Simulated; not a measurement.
# Response of LaS to small distortions

```
CELL_PARAMETERS angstrom
0.00000 2.92100 2.92100
2.92100 0.00000 2.92100
2.92100 2.92100 0.00000
ATOMIC_POSITIONS crystal
La 0.00000 0.00000 0.00000
S 0.50000 0.50000 0.50000
```

Atom numbers follow the list: La1, S2.

The cell is COD entry 9008660, as deposited and not checked against the literature; nothing was relaxed. It is an old determination, and later ones may differ.

No spin–orbit coupling, which matters for the heavy atoms here.

Theory: DFT, PBE, all-electron LAPW, scalar-relativistic.

Settings: a Γ-centred 9×9×9 k mesh, Fermi–Dirac smearing of 0.03 eV, basis error target 0.5 meV/atom, no spin polarisation.

The unchanged cell is at 1.74 GPa.

In a metal, stresses and small energies carry noise from the k mesh.

x, y and z are the Cartesian axes of the cell as listed; fractional coordinates follow a strain, and an engineering shear is twice the off-diagonal strain component.

**Question.** One change gave: energy change +2 meV/atom; stress change (xx, yy, zz, yz, xz, xy) 0.98, 0.98, -1.82, 0.00, 0.00, 0.00 GPa, compression positive. Which change was it?
A. z strained by +1 % at fixed volume
B. atom 2 (S) moved by (0.0000, 0.0000, 0.2000) Å
C. z strained by -3 % at fixed volume

**Answer.** A. For z strained by -3 % at fixed volume: energy change +22 meV/atom; stress change (xx, yy, zz, yz, xz, xy) -2.65, -2.65, 6.77, 0.00, 0.00, 0.00 GPa, compression positive. For atom 2 (S) moved by (0.0000, 0.0000, 0.2000) Å: energy change +67 meV/atom; stress change (xx, yy, zz, yz, xz, xy) 0.08, 0.08, 3.61, 0.00, 0.00, 0.00 GPa, compression positive; change of the force on S2 (0.000, 0.000, -1.382) eV/Å.

**Question.** What force constant does this one finite step give for S2 along its displacement (all its periodic images move with it)?

**Answer.** k = −ΔF·u/|u|² = 6.91 eV/Å², so the force pulls the atom back.

Time and hardware: 4 timed runs behind this (inputs of 2 atoms) took 15 to 26 s of wall time each, on one thread (processor not recorded). The program was a development build.
